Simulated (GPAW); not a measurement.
# MgO (Fm-3m) in GPAW: further runs, part 2 of 2

GPAW 26.7.0. The steps go on from the part before.

## 5. Equation of state, PBE+D3(BJ)

The input, run.py:

```python
import spglib
from ase import Atoms
from ase.calculators.mixing import SumCalculator
from ase.eos import EquationOfState
from ase.io import Trajectory, read
from ase.units import GPa
from dftd3.ase import DFTD3
from gpaw import GPAW, PW

atoms = read('MgO.cif')
cell, positions, numbers = spglib.find_primitive(
    (atoms.cell[:], atoms.get_scaled_positions(), atoms.numbers), symprec=1e-4)
atoms = Atoms(numbers, cell=cell, scaled_positions=positions, pbc=True)

traj = Trajectory('eos.traj', 'w')
volumes, energies = [], []
for x in [0.94, 0.96, 0.98, 1.0, 1.02, 1.04, 1.06]:
    a = atoms.copy()
    a.set_cell(atoms.cell * x**(1 / 3), scale_atoms=True)
    calc = GPAW(mode=PW(800),
                xc='PBE',
                kpts={'size': (9, 9, 9), 'gamma': True},
                occupations={'name': 'fermi-dirac', 'width': 0.05},
                nbands=16,
                convergence={'density': 1e-05, 'energy': 1e-05},
                maxiter=150,
                txt=f'eos-{x:.2f}.txt')
    a.calc = SumCalculator([calc, DFTD3(method='pbe', damping='d3bj')])
    energies.append(a.get_potential_energy())
    volumes.append(a.get_volume())
    p = -a.get_stress()[:3].mean() / GPa
    calc.write(f'eos-{x:.2f}.gpw')
    traj.write(a)
    print(f'{x:.2f} {volumes[-1]:10.4f} A^3 {energies[-1]:14.6f} eV {p:9.3f} GPa', flush=True)

v0, e0, B = EquationOfState(volumes, energies, eos='birchmurnaghan').fit()
print(f'V0 = {v0:.4f} A^3, E0 = {e0:.6f} eV, B0 = {B / GPa:.2f} GPa')
```

The input, MgO.cif:

```cif
data_MgO
_cell_length_a 4.19400279
_cell_length_b 4.19400279
_cell_length_c 4.19400279
_cell_angle_alpha 90.00000000
_cell_angle_beta 90.00000000
_cell_angle_gamma 90.00000000
_space_group_name_H-M_alt 'Fm-3m'
_space_group_name_Hall '-F 4 2 3'
_space_group_IT_number 225
loop_
_space_group_symop_operation_xyz
'x,y,z'
'-x,-y,-z'
'-y,x,z'
'y,-x,-z'
'-x,-y,z'
'x,y,-z'
'y,-x,z'
'-y,x,-z'
'x,-y,-z'
'-x,y,z'
'-y,-x,-z'
'y,x,z'
'-x,y,-z'
'x,-y,z'
'y,x,-z'
'-y,-x,z'
'z,x,y'
'-z,-x,-y'
'z,-y,x'
'-z,y,-x'
'z,-x,-y'
'-z,x,y'
'z,y,-x'
'-z,-y,x'
'-z,x,-y'
'z,-x,y'
'-z,-y,-x'
'z,y,x'
'-z,-x,y'
'z,x,-y'
'-z,y,x'
'z,-y,-x'
'y,z,x'
'-y,-z,-x'
'x,z,-y'
'-x,-z,y'
'-y,z,-x'
'y,-z,x'
'-x,z,y'
'x,-z,-y'
'-y,-z,x'
'y,z,-x'
'-x,-z,-y'
'x,z,y'
'y,-z,-x'
'-y,z,x'
'x,-z,y'
'-x,z,-y'
'x,y+1/2,z+1/2'
'-x,-y+1/2,-z+1/2'
'-y,x+1/2,z+1/2'
'y,-x+1/2,-z+1/2'
[... 63 lines left out ...]
'-z+1/2,y,-x+1/2'
'z+1/2,-x,-y+1/2'
'-z+1/2,x,y+1/2'
'z+1/2,y,-x+1/2'
'-z+1/2,-y,x+1/2'
'-z+1/2,x,-y+1/2'
'z+1/2,-x,y+1/2'
'-z+1/2,-y,-x+1/2'
'z+1/2,y,x+1/2'
'-z+1/2,-x,y+1/2'
'z+1/2,x,-y+1/2'
'-z+1/2,y,x+1/2'
'z+1/2,-y,-x+1/2'
'y+1/2,z,x+1/2'
'-y+1/2,-z,-x+1/2'
'x+1/2,z,-y+1/2'
'-x+1/2,-z,y+1/2'
'-y+1/2,z,-x+1/2'
'y+1/2,-z,x+1/2'
'-x+1/2,z,y+1/2'
'x+1/2,-z,-y+1/2'
'-y+1/2,-z,x+1/2'
'y+1/2,z,-x+1/2'
'-x+1/2,-z,-y+1/2'
'x+1/2,z,y+1/2'
'y+1/2,-z,-x+1/2'
'-y+1/2,z,x+1/2'
'x+1/2,-z,y+1/2'
'-x+1/2,z,-y+1/2'
'x+1/2,y+1/2,z'
'-x+1/2,-y+1/2,-z'
'-y+1/2,x+1/2,z'
'y+1/2,-x+1/2,-z'
'-x+1/2,-y+1/2,z'
'x+1/2,y+1/2,-z'
'y+1/2,-x+1/2,z'
'-y+1/2,x+1/2,-z'
'x+1/2,-y+1/2,-z'
'-x+1/2,y+1/2,z'
'-y+1/2,-x+1/2,-z'
'y+1/2,x+1/2,z'
'-x+1/2,y+1/2,-z'
'x+1/2,-y+1/2,z'
'y+1/2,x+1/2,-z'
'-y+1/2,-x+1/2,z'
'z+1/2,x+1/2,y'
'-z+1/2,-x+1/2,-y'
'z+1/2,-y+1/2,x'
'-z+1/2,y+1/2,-x'
'z+1/2,-x+1/2,-y'
'-z+1/2,x+1/2,y'
'z+1/2,y+1/2,-x'
'-z+1/2,-y+1/2,x'
'-z+1/2,x+1/2,-y'
'z+1/2,-x+1/2,y'
'-z+1/2,-y+1/2,-x'
'z+1/2,y+1/2,x'
'-z+1/2,-x+1/2,y'
'z+1/2,x+1/2,-y'
'-z+1/2,y+1/2,x'
'z+1/2,-y+1/2,-x'
'y+1/2,z+1/2,x'
'-y+1/2,-z+1/2,-x'
'x+1/2,z+1/2,-y'
'-x+1/2,-z+1/2,y'
'-y+1/2,z+1/2,-x'
'y+1/2,-z+1/2,x'
'-x+1/2,z+1/2,y'
'x+1/2,-z+1/2,-y'
'-y+1/2,-z+1/2,x'
'y+1/2,z+1/2,-x'
'-x+1/2,-z+1/2,-y'
'x+1/2,z+1/2,y'
'y+1/2,-z+1/2,-x'
'-y+1/2,z+1/2,x'
'x+1/2,-z+1/2,y'
'-x+1/2,z+1/2,-y'
loop_
_atom_site_label
_atom_site_type_symbol
_atom_site_symmetry_multiplicity
_atom_site_Wyckoff_symbol
_atom_site_fract_x
_atom_site_fract_y
_atom_site_fract_z
_atom_site_occupancy
Mg1 Mg 4 a 0.0000000000 0.0000000000 0.0000000000 1
O1 O 4 b 0.5000000000 0.0000000000 0.0000000000 1
```

Potentials or basis: GPAW PAW data sets (gpaw-data 1.2.1), pw.

On the command line:

```
> OMP_NUM_THREADS=1 python run.py
```

Log:

```text
__  _  _
 | _ |_)|_||  |
 |__||  | ||/\| - 26.7.0

Input parameters:
  mode=PW(ecut=800.0),
  convergence={'density': 1e-05, 'energy': 1e-05},
  kpts=MonkhorstPack(size=(9, 9, 9), gamma=True),
  maxiter=150,
  nbands=16,
  occupations=Occupations(name='fermi-dirac', width=0.05),
  xc=XC(name='PBE')

Diagonalizing LCAO Hamiltonian
Converting LCAO to pw mode

              O

       Mg

Atoms  # Å, Bohr magnetons
|   | symbol |        x |        y |        z |    initial magnetic moments |
|---|--------|----------|----------|----------|-----------------------------|
| 0 |     Mg | 0.000000 | 0.000000 | 0.000000 | ( 0.0000,  0.0000,  0.0000) |
| 1 |      O | 2.068660 | 2.068660 | 2.068660 | ( 0.0000,  0.0000,  0.0000) |

Unit cell  # Å
| periodic |        x |        y |        z |  lengths |    angles |
|----------|----------|----------|----------|----------|-----------|
|      yes | 0.000000 | 2.068660 | 2.068660 | 2.925527 | 60.000000 |
[... 193 lines left out ...]
|iter:   5| |  -12.145266 | -3.09 | -1.86 |
|iter:   6| |  -12.145317 | -5.21 | -3.05 |
|iter:   7| |  -12.145332c| -6.22 | -3.43 |
|iter:   8| |  -12.145332c| -8.06c| -4.45 |
|iter:   9| |  -12.145332c| -8.22c| -5.17c|

Converged in 9 steps
Energy contributions relative to reference atoms: (reference = -7490.497190)

Energy contributions:
  Kinetic:          16.025382
  Coulomb:         -13.289933
  Zero:              0.186796
  External:          0.000000
  Xc:              -15.067577
  Entropy:          -0.000000
  Spinorbit:         0.000000
  ----------------------------
  Free energy:     -12.145332
  Extrapolated:    -12.145332

dipole moment: (-5.932763, -5.932763, -5.932763)  # |e|*Ang

Fermi level: 6.348
Eigenvalues  # (at kpt = [0.000, 0.000, 0.000])
| band index |      eig [eV] | occ [0-2] |
|------------|---------------|-----------|
|          0 |       -66.817 |     2.000 |
|          1 |       -33.555 |     2.000 |
|          2 |       -33.555 |     2.000 |
|          3 |       -33.555 |     2.000 |
|          4 |       -12.100 |     2.000 |
|          5 |         5.400 |     2.000 |
[... 8 lines left out ...]
|         14 |        27.456 |     0.000 |
|         15 |        30.841 |     0.000 |

Gap: 5.309 eV
Transition (v -> c):
  (s=0, k=0, n=7, [0.00, 0.00, 0.00]) -> (s=0, k=0, n=8, [0.00, 0.00, 0.00])
No difference between direct/indirect transitions

Stress tensor  # eV/Ang^3
|         x |         y |         z |
|-----------|-----------|-----------|
| -0.093021 | -0.000000 |  0.000000 |
| -0.000000 | -0.093021 |  0.000000 |
|  0.000000 |  0.000000 | -0.093021 |

# Writing to eos-0.96.gpw (mode='')
```

Wall time 65 s (1 thread of Arm Neoverse V1, shared host); peak memory 0.21 GiB.

What came out:

```yaml
Equilibrium_volume: 9.32 Å³/atom
Bulk_modulus: 161 GPa
Pressure_derivative_of_the_bulk_modulus: 4.2
```

Energy against volume, from the lowest point:
| volume (Å³/atom) | energy (meV/atom) |
| --- | --- |
| 8.668 | 25.77 |
| 8.853 | 12.66 |
| 9.037 | 4.28 |
| 9.221 | 0.21 |
| 9.406 | 0.00 |
| 9.590 | 3.29 |
| 9.775 | 9.73 |

## 6. Equation of state, r2SCAN

The input, run.py:

```python
from ase.eos import EquationOfState
from ase.io import Trajectory, read
from ase.units import GPa
from gpaw import GPAW, PW

atoms = read('MgO.cif')

traj = Trajectory('eos.traj', 'w')
volumes, energies = [], []
for x in [0.94, 0.96, 0.98, 1.0, 1.02, 1.04, 1.06]:
    a = atoms.copy()
    a.set_cell(atoms.cell * x**(1 / 3), scale_atoms=True)
    calc = GPAW(mode=PW(800),
                xc='MGGA_X_R2SCAN+MGGA_C_R2SCAN',
                kpts={'size': (9, 9, 9), 'gamma': True},
                occupations={'name': 'fermi-dirac', 'width': 0.05},
                nbands=16,
                convergence={'density': 1e-05, 'energy': 1e-05},
                maxiter=150,
                txt=f'eos-{x:.2f}.txt')
    a.calc = calc
    energies.append(a.get_potential_energy(force_consistent=True))
    volumes.append(a.get_volume())
    p = -a.get_stress()[:3].mean() / GPa
    calc.write(f'eos-{x:.2f}.gpw')
    traj.write(a)
    print(f'{x:.2f} {volumes[-1]:10.4f} A^3 {energies[-1]:14.6f} eV {p:9.3f} GPa', flush=True)

v0, e0, B = EquationOfState(volumes, energies, eos='birchmurnaghan').fit()
print(f'V0 = {v0:.4f} A^3, E0 = {e0:.6f} eV, B0 = {B / GPa:.2f} GPa')
```

The input, MgO.cif:

```cif
data_MgO
_cell_length_a 2.96560781
_cell_length_b 2.96560781
_cell_length_c 2.96560781
_cell_angle_alpha 60.00000000
_cell_angle_beta 60.00000000
_cell_angle_gamma 60.00000000
_space_group_name_H-M_alt 'P1'
_space_group_name_Hall 'P 1'
_space_group_IT_number 1
loop_
_space_group_symop_operation_xyz
'x,y,z'
loop_
_atom_site_label
_atom_site_type_symbol
_atom_site_symmetry_multiplicity
_atom_site_Wyckoff_symbol
_atom_site_fract_x
_atom_site_fract_y
_atom_site_fract_z
_atom_site_occupancy
Mg1 Mg 1 a 0.0000000000 0.0000000000 0.0000000000 1
O1 O 1 a 0.5000000000 0.5000000000 0.5000000000 1
```

Potentials or basis: GPAW PAW data sets (gpaw-data 1.2.1), pw.

On the command line:

```
> OMP_NUM_THREADS=1 python run.py
```

Run time: 2.8 min. Hardware: 1 thread of Arm Neoverse V1, shared host; peak memory 0.5 GiB.

Results (log left out):

```yaml
Equilibrium_volume: "9.34 Å³/atom (rough: see the caveat)"
Bulk_modulus: 165 GPa (rough)
```

Energy against volume, from the lowest point:
```
volume (Å³/atom)  energy (meV/atom)
           8.668              28.34
           8.853              14.34
           9.037               5.24
           9.221               0.62
           9.406               0.00
           9.590               3.02
           9.775               9.32
```

Caveat: the PAW data sets were made with another functional, which shifts forces and pressure a little.

## 7. The runs side by side

| task | level | potentials or basis | k mesh | cutoff (eV) | hybrids on these orbitals | oneshot functional | data set | V0 of scaled cells (Å³/atom) | B0 (GPa) |
| --- | --- | --- | --- | --- | --- | --- | --- | --- | --- |
| one-shot levels of the hybrid HSE06 | PBE | GPAW PAW data sets (gpaw-data 1.2.1), pw | 7 × 7 × 7 | 600 | ["HSE06", "EXX", "PBE0"] | HSE06 | - | - | - |
| equation of state | LDA | the program's PAW data sets (release 1.2.1) made for this functional, other valence, pw | 9 × 9 × 9 | 800 | - | - | Mg 2 | 9.20 | 173 |
| equation of state | PBE+D3 | GPAW PAW data sets (gpaw-data 1.2.1), pw | 9 × 9 × 9 | 800 | - | - | - | 9.37 | 159 |
| equation of state | PBE+D3(BJ) | GPAW PAW data sets (gpaw-data 1.2.1), pw | 9 × 9 × 9 | 800 | - | - | - | 9.32 | 161 |
| equation of state | r2SCAN | GPAW PAW data sets (gpaw-data 1.2.1), pw | 9 × 9 × 9 | 800 | - | - | - | - | - |

Alike in all rows: no spin polarisation; cell as given; smearing fermi-dirac 0.05 eV.

Caveats: the cutoff is short for stress and forces, so pressures can be off by a GPa or more (some runs); energy and the plain gap are those of the semilocal run (some runs); the hybrids' values are one shot on its orbitals and mesh (some runs); the PAW data sets were made with another functional, which shifts forces and pressure a little (some runs).

Absolute energies hang on the potentials; compare differences alone.

## 8. How close it comes

Step 2. Against the measured gap of MgO, 7.83 eV (quoted in “Electronic structure of alkaline earth and post-transition metal oxides”, 2009, arxiv:0908.1581), the calculated 4.89 eV is off by -2.94 eV. The value is that of PBE, without temperature or zero-point motion. Semilocal functionals fall short of measured gaps as a rule. The cell is a database's relaxed one, not the measured one, which moves gaps too.
